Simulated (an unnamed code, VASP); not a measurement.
## Two plane-wave programs on NiO2

The input INCAR:

```
SYSTEM = NiO2
  PREC = Accurate
  ENCUT = 520
  EDIFF = 1E-7
  ISMEAR = -1
  SIGMA = 0.05
  LREAL = .FALSE.
  LASPH = .TRUE.
  NELM = 150
  ALGO = Normal
  ISIF = 2
  LWAVE = .FALSE.
  LCHARG = .FALSE.
  ISPIN = 2
  MAGMOM = 1 0 0
  LORBIT = 11
  LMAXMIX = 4
  GGA = PE
  NBANDS = 22
```

File KPOINTS:

```
Automatic mesh
0
G
  11 11 6
  0 0 0
```

The input POSCAR:

```
NiO2
1.0
    2.7416478363      0.0000000000      0.0000000000
   -1.3708239181      2.3743366745      0.0000000000
    0.0000000000      0.0000000000      4.5239960771
Ni O
1 2
Direct
    0.0000000000      0.0000000000      0.5000000000
    0.3333333333      0.6666666667      0.2939610000
    0.6666666667      0.3333333333      0.7060390000
```

input.yaml

```yaml
crystal:
  lattice:
    - [2.7416478363, 0.0, 0.0]
    - [-1.3708239181, 2.3743366745, 0.0]
    - [0.0, 0.0, 4.5239960771]
  atoms:
    - { symbol: Ni, position: [0.0, 0.0, 0.5], spin: 1.0 }
    - { symbol: O, position: [0.3333333333, 0.6666666667, 0.293961] }
    - { symbol: O, position: [0.6666666667, 0.3333333333, 0.706039] }
hamiltonian:
  xc: pbe
  pseudopotentials: { kind: paw }
magnetization:
  spin_polarized: true
kpoints:
  mp_grid: { grid: [11, 11, 6] }
scf:
  occupations: { method: fermi_dirac, width: 0.05 }
output:
  forces: true
  stress: true
  eigenvalues: true
```

Change from the starting cell: volume scaled by 0.94.

Alike in both runs: task single point; functional PBE; k mesh 11 × 11 × 6; occupations fermi-dirac, width 0.05 eV; collinear spin, ferromagnetic start.

```csv
,VASP,unnamed code
version,VASP 6.6.1,unnamed code
potentials or method,"VASP PAW PBE potentials, release 64 (Ni, O)",unnamed-code PAW
plane-wave cutoff (eV),520,420
valence electrons in the cell,22,30
```

```tsv
	VASP	unnamed code	unnamed code less VASP
gap on the k mesh at the Fermi level (eV)	1.00	1.03	+0.030
least direct gap on the mesh (eV)	1.29	1.33	+0.034
pressure (GPa)	17.7	16.8	-0.84
largest component of the traceless stress (GPa)	5.86	5.53	-0.323
rms of the force components (eV/Å)	0.442	0.404	-0.0385
net moment per atom (μB)	0.00	0.00	0.000
```

Atom by atom the forces differ by 0.039 eV/Å (rms over components). The two sets of potentials don't hold the same shells in valence.

Caveats: an odd mesh through Γ misses points on the zone boundary, where band edges often lie (VASP); odd divisions of the mesh miss points on the zone boundary, where band edges often lie, so the gap on the mesh can be too wide (unnamed code); the pressure holds a Pulay correction of +0.9 GPa for the finite cutoff (unnamed code); the starting moments weren't kept (unnamed code).

Cost of the runs:

- unnamed code: 6.5 s of wall time on 1 thread of an Intel Xeon at 2.3 GHz, started by `dft run input.yaml --threads 1 --pin off --max-ram 3584MiB --backend cpu --events-out ev --progress --plain --runs-dir out`.

Each run was timed once on a shared host, so it is rough. A run may also have computed things that aren't shown. The unnamed code was a development build.
